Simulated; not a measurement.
The system is TaSe2.

```xyz
3
Lattice="3.5098 0.0000 0.0000 -1.7549 3.0396 0.0000 0.0000 0.0000 6.5996" Properties=species:S:1:pos:R:3 pbc="T T T"
Ta    0.0000    0.0000    0.0000
Se    0.0000    2.0264    1.6275
Se    1.7549    1.0132    4.9721
```

The cell is a database's computed one.

```yaml
Program: an electronic-structure code
Task: relaxation of cell and atoms
Functional: PBEsol
Dispersion: D4
Potentials_or_basis: built-in PAW
Cutoff: "420 eV (not typed: the program's choice for these potentials)"
k_mesh: 9 × 9 × 4
Occupations: fermi-dirac, width 0.05 eV
Spin: no spin polarisation
```

At the start: volume 23.47 Å³/atom.

Problem. Where does the relaxation end?

Solution. It ends after 7 steps and the volume is 20.40 Å³/atom (-13.1 %); space group P-3m1 (No. 164, to 0.05 Å).

Step by step:
```tsv
step	energy change (eV)	largest force (eV/Å)	volume (Å³)
1	0.0000	0.0316	70.41
2	-0.0951	0.0375	62.14
3	-0.1296	0.0395	62.12
4	-0.1320	0.0454	60.57
5	-0.1328	0.0183	60.86
6	-0.1331	0.0007	61.19
7	-0.1320	0.0004	61.19
```

Final structure:
```
Ta Se
1.0
     3.39822    0.00000    0.00000
    -1.69911    2.94295    0.00000
     0.00000    0.00000    6.11861
Ta Se
1 2
Cartesian
  0.0000 0.0000 0.0000
  0.0000 1.9620 1.6714
  1.6991 0.9810 4.4472
```

Caveat: the plane-wave basis is chosen anew once the cell has moved, so the energies of steps on either side of that aren't comparable; the PAW data sets come from PBE, with cores solved anew for the run's functional, which leaves a small shift of forces and pressure.

Cost: the PBEsol+D4 cell relaxation behind this (3 atoms in its input) took 17 s (wall time) on 2 threads of Intel Xeon Platinum 8175M (Skylake/Cascade Lake), with a peak memory of 0.44 GiB. Launch command: `dft run input.yaml --threads 2 --pin off --max-ram 5632MiB --backend cpu --events-out ev --progress --plain --runs-dir out`. The host was shared, so the time is rough. The program was a development build.
